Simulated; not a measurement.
**Ba2N under changes of volume**

One of the cells (35.028 Å³/atom); the others are scaled copies at fixed shape and fractional positions:

```
Ba N
1.0
     2.01450    1.16307    7.47500
    -2.01450    1.16307    7.47500
     0.00000   -2.32614    7.47500
Ba N
2 1
Direct
  0.73353 0.73353 0.73353
  0.26647 0.26647 0.26647
  0.00000 0.00000 0.00000
```

| Property | Result |
| --- | --- |
| Program | unnamed code |
| Functional | PBE |
| Potentials or basis | all-electron LAPW, scalar-relativistic |
| Cutoff | 187 eV (chosen from the basis error) |
| Basis error allowed | 0.001 eV/atom |
| k mesh | 8 × 8 × 8 |
| Occupations | fermi-dirac, width 0.05 eV |
| Spin | no spin polarisation |

```csv
volume (Å³/atom),energy over the lowest point (meV/atom),pressure (GPa),largest force (eV/Å)
32.926,?,?,?
33.627,5.49,1.3,0.098
34.327,1.32,0.6,0.015
35.028,0.00,0.0,0.121
35.729,1.33,-0.6,0.220
36.429,5.08,-1.2,0.313
37.130,11.05,-1.6,0.402
```

**Question.** What does the run at 32.926 Å³/atom give?

**Answer.** Energy over the lowest point 12.79 meV/atom; pressure 2.0 GPa; largest force 0.219 eV/Å.

Worked out: A Birch-Murnaghan fit of order 3 (a polynomial in V^(-2/3)) to the other rows has its minimum at 35.02 Å³/atom with B0 = V·E''(V) = 30 GPa and B' = 3.2 at fixed shape and positions, which overstates the stiffness. It gives 12.80 meV/atom at 32.926 Å³/atom, against the run's 12.79, and -dE/dV = 2.0 GPa, against 2.0.

Energies are extrapolated to zero smearing.

Cost: 7 timed runs behind this (PBE single point; inputs of 3 atoms) took 22 to 25 s of wall time each (median 22 s), on 2 threads of Intel Xeon at 2.7 GHz. Launch command: `dft run input.yaml --threads 2 --pin off --max-ram 6144MiB --backend cpu --events-out ev --progress --plain --runs-dir out`. The hosts were shared with other jobs. The program was a development build.
